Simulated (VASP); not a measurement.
The system is Cu3SbS4.

```xyz
8
Lattice="-2.6955 2.6955 5.3816 2.6955 -2.6955 5.3816 2.6955 2.6955 -5.3816" Properties=species:S:1:pos:R:3 pbc="T T T"
Cu    2.6955    0.0000    2.6908
Cu    0.0000    2.6955    2.6908
Cu    0.0000    0.0000    5.3816
Sb    0.0000    0.0000    0.0000
S     1.3250    1.3250    3.9940
S     1.3250   -1.3250    6.7693
S     1.3706    1.3706   -1.3876
S    -1.3250    1.3250    6.7693
```

| Item | Value |
| --- | --- |
| Program | VASP 6.6.1 |
| Task | relaxation of cell and atoms |
| Functional | PBE |
| Potentials or basis | VASP PAW PBE potentials, release 64 (Cu, Sb, S) |
| Cutoff | 600 eV |
| k mesh | 10 × 10 × 10 |
| Occupations | methfessel-paxton, width 0.1 eV |
| Spin | no spin polarisation |

At the start: pressure 2.4 GPa; volume 19.55 Å³/atom.

Task: Where does the relaxation end?

Result: Over 13 steps the energy falls by 17.8 meV/atom and the volume is 20.02 Å³/atom (+2.4 %); space group I-42m (No. 121, to 0.05 Å).

Step by step:
```
step  energy change (eV)  largest force (eV/Å)  pressure (GPa)  volume (Å³)
   1              0.0000                0.7810            2.36       156.41
   2             -0.1041                0.2962           -0.98       163.02
   3             -0.1041                0.2929           -1.08       163.13
   4             -0.1317                0.1688           -0.50       161.17
   5             -0.1396                0.0574            0.54       158.98
   6             -0.1400                0.0692            0.46       159.38
   7             -0.1400                0.0755            0.32       159.54
   8             -0.1400                0.0728            0.38       159.46
   9             -0.1419                0.0290           -0.02       160.29
  10             -0.1419                0.0284           -0.10       160.36
  11             -0.1419                0.0292           -0.04       160.31
  12             -0.1421                0.0129           -0.03       160.23
  13             -0.1421                0.0055            0.04       160.19
```

Final structure:
```cif
data_structure
_symmetry_space_group_name_H-M 'P 1'
_symmetry_Int_Tables_number 1
_cell_length_a 6.6469
_cell_length_b 6.6469
_cell_length_c 6.6469
_cell_angle_alpha 131.739
_cell_angle_beta 131.739
_cell_angle_gamma 70.642
_cell_volume 160.19
loop_
_atom_site_label
_atom_site_type_symbol
_atom_site_fract_x
_atom_site_fract_y
_atom_site_fract_z
_atom_site_occupancy
Cu1 Cu 0.25000 0.75000 0.50000 1
Cu2 Cu 0.75000 0.25000 0.50000 1
Cu3 Cu 0.50000 0.50000 0.00000 1
Sb1 Sb 0.00000 0.00000 0.00000 1
S1 S 0.60307 0.60307 0.47139 1
S2 S 0.39693 0.86832 0.00000 1
S3 S 0.13168 0.13168 0.52861 1
S4 S 0.86832 0.39693 0.00000 1
```

Caveat: the run has no spin polarisation.

The PBE cell relaxation behind this (8 atoms in its input) needed 27 min of wall time on 4 MPI ranks of AMD EPYC 9R45 (Zen 5). The command was `mpirun -np 4 vasp_std > vasp.out`. The host was shared, so the time is rough.
